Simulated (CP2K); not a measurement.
The system is ZrO2.

```
CELL_PARAMETERS angstrom
5.42060 0.00000 0.00000
-1.93807 5.06841 0.00000
-1.70992 -2.48582 4.88659
ATOMIC_POSITIONS crystal
Zr 0.50000 0.00000 0.00000
Zr 0.68254 0.81711 0.49966
Zr 0.31746 0.18289 0.50034
O 0.32644 0.82661 0.23045
O 0.87397 0.03165 0.28554
O 0.46460 0.62533 0.71211
O 0.12603 0.96835 0.71446
O 0.53540 0.37467 0.28789
O 0.67356 0.17339 0.76955
```

The cell comes from a database or a generator and needn't be the stable form of this composition.

Program: CP2K 2026.2. Alike in all runs: task band structure; no spin polarisation; cell as given; k mesh 6 × 6 × 6.

Order these runs on this cell by their band gap on the k mesh, lowest first.
A. level r2SCAN; potentials or basis POTENTIAL_UZH Zr GTH-SCAN-q12, O GTH-SCAN-q6; TZVP-MOLOPT-SCAN-GTH basis; smearing fermi-dirac 0.05 eV; EPS_DEFAULT 1.0E-10; NGRIDS 5; points a segment of the path (NPOINTS) 10; bands added on the path 6; CUTOFF of the grids 850 Ry
B. level PBEsol; potentials or basis POTENTIAL_UZH Zr GTH-PBE-q12, O GTH-PBE-q6; TZVP-MOLOPT-PBE-GTH basis; smearing fermi-dirac 0.05 eV; EPS_DEFAULT 1.0E-9; NGRIDS 4; points a segment of the path (NPOINTS) 10; bands added on the path 2; CUTOFF of the grids 600 Ry
C. level TB-mBJ; potentials or basis POTENTIAL_UZH Zr GTH-PBE-q12, O GTH-PBE-q6; TZVP-MOLOPT-PBE-GTH basis; smearing fermi-dirac 0.01 eV; EPS_DEFAULT 1.0E-9; NGRIDS 5; points a segment of the path (NPOINTS) 8; bands added on the path 4; CUTOFF of the grids 850 Ry

B (4.04 eV), C (4.28 eV), A (4.60 eV).

Caveats: the basis of atomic orbitals isn't converged, which shifts pressures, moduli and gaps; this is a model potential without an energy functional, so only levels have meaning (some runs).

Wall times with 9 atoms in the input: PBEsol band structure, 1.7 min; r2SCAN band structure, 3.4 min; TB-mBJ band structure, 4.1 min. They ran on 3 MPI ranks of Intel Xeon 6975P-C (Granite Rapids). Launch command: `OMP_NUM_THREADS=1 mpirun -n 3 cp2k.psmp -i zro2_bands.inp -o zro2_bands.out`. This isn't a like-for-like benchmark. The hosts were shared with other jobs, which can slow a run.
